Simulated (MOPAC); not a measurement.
# How the settings of MOPAC move a run on PbS

Simulated with MOPAC 23.2.5. This is a test of settings. The cell began as a database structure and was relaxed with r2SCAN+rVV10 in plane waves (unnamed code). All runs are without spin polarisation.

The symmetry is R3m (No. 160, trigonal); a = 4.201 Å, c = 10.291 Å in the conventional setting, 26.21 Å³ an atom. Pb is surrounded by 6 S at 2.97 Å; S is surrounded by 6 Pb at 2.97 Å.

The base run uses PM7 on a cluster of 54 atoms.

```
PM7 1SCF GRADIENTS AUX(PRECISION=6) THREADS=1
crystal as a cluster of 3x3x1 conventional cells

Pb 2.100511 1 1.212731 1 -7.085293 1
S 2.100511 1 1.212731 1 -1.947068 1
Pb -0.000000 1 4.850922 1 -7.085293 1
S -0.000000 1 4.850922 1 -1.947068 1
Pb -0.000000 1 2.425461 1 -3.655104 1
S -0.000000 1 2.425461 1 -8.807448 1
Pb 0.000000 1 0.000000 1 -0.224914 1
S 0.000000 1 0.000000 1 -5.377258 1
Pb -2.100511 1 8.489114 1 -7.085293 1
S -2.100511 1 8.489114 1 -1.947068 1
Pb -2.100511 1 6.063653 1 -3.655104 1
S -2.100511 1 6.063653 1 -8.807448 1
Pb -2.100511 1 3.638192 1 -0.224914 1
S -2.100511 1 3.638192 1 -5.377258 1
Pb -4.201022 1 9.701845 1 -3.655104 1
S -4.201022 1 9.701845 1 -8.807448 1
Pb -4.201022 1 7.276384 1 -0.224914 1
S -4.201022 1 7.276384 1 -5.377258 1
Pb 6.301533 1 1.212731 1 -7.085293 1
S 6.301533 1 1.212731 1 -1.947068 1
Pb 4.201022 1 4.850922 1 -7.085293 1
S 4.201022 1 4.850922 1 -1.947068 1
[... 18 lines left out ...]
Pb 8.402044 1 2.425461 1 -3.655104 1
S 8.402044 1 2.425461 1 -8.807448 1
Pb 8.402044 1 0.000000 1 -0.224914 1
S 8.402044 1 0.000000 1 -5.377258 1
Pb 6.301533 1 8.489114 1 -7.085293 1
S 6.301533 1 8.489114 1 -1.947068 1
Pb 6.301533 1 6.063653 1 -3.655104 1
S 6.301533 1 6.063653 1 -8.807448 1
Pb 6.301533 1 3.638192 1 -0.224914 1
S 6.301533 1 3.638192 1 -5.377258 1
Pb 4.201022 1 9.701845 1 -3.655104 1
S 4.201022 1 9.701845 1 -8.807448 1
Pb 4.201022 1 7.276384 1 -0.224914 1
S 4.201022 1 7.276384 1 -5.377258 1
Tv -6.301533 1 10.914575 1 0.000000 1
Tv 12.603066 1 0.000000 1 0.000000 1
Tv 0.000000 1 0.000000 1 -10.290569 1
```

Command: `mopac run.mop`. It took 6.5 s on 1 thread of Arm Neoverse V1 (shared host), peak memory 0.04 GiB.

It converged with a gap of 7.32 eV. MOPAC's gap is a Hartree-Fock orbital gap, usually far wider than a measured one, and its energy is the heat of formation.

Each further run moved one setting: CUTOFP (reach of the lattice sums in Å); method (Hamiltonian); SCFCRT (SCF criterion); cluster (size of the cluster in conventional cells). Changes are from the base run, which isn't itself converged in every setting; energies of another Hamiltonian, functional, basis or charge aren't compared.

```tsv
setting	how it ended	gap change (eV)	energy change (meV/atom)	time (s)
CUTOFP = 40	converged	0.00	-3.4	7.8
method = AM1	converged	-2.66	–	3.6
method = PM6-ORG	refused	–	–	0.05
CUTOFP = 10	converged	-0.01	6.2	3.9
SCFCRT = 1e-2 (poor on purpose)	converged	0.01	0.2	5.3
cluster = 1x1x1 (poor on purpose)	refused	–	–	0.05
```

With method = PM6-ORG nothing was computed: the Hamiltonian has no parameters for an element here. SCFCRT = 1e-2 changes nothing that matters here. With cluster = 1x1x1 nothing was computed: the program stopped at its input check.

The end of the log, shortened, for method = PM6-ORG:

```
    T2 =    12.6030660      0.0000000      0.0000000
    T3 =     0.0000000      0.0000000    -10.2905690
          CARTESIAN COORDINATES
    NO.       ATOM           X           Y           Z
          DATA ARE NOT AVAILABLE FOR ELEMENT NO. 82
          Parameters for some elements are missing
           Empirical Formula: Pb27 S27  =    54 atoms
 *     Error and normal termination messages reported in this calculation     *
 * Parameters for some elements are missing                                   *
 * JOB ENDED NORMALLY                                                         *
 TOTAL JOB TIME:             0.00 SECONDS
 == MOPAC DONE ==
```

No spin-orbit coupling is included; it can move band edges with weight on the heavy atoms by tenths of an eV.
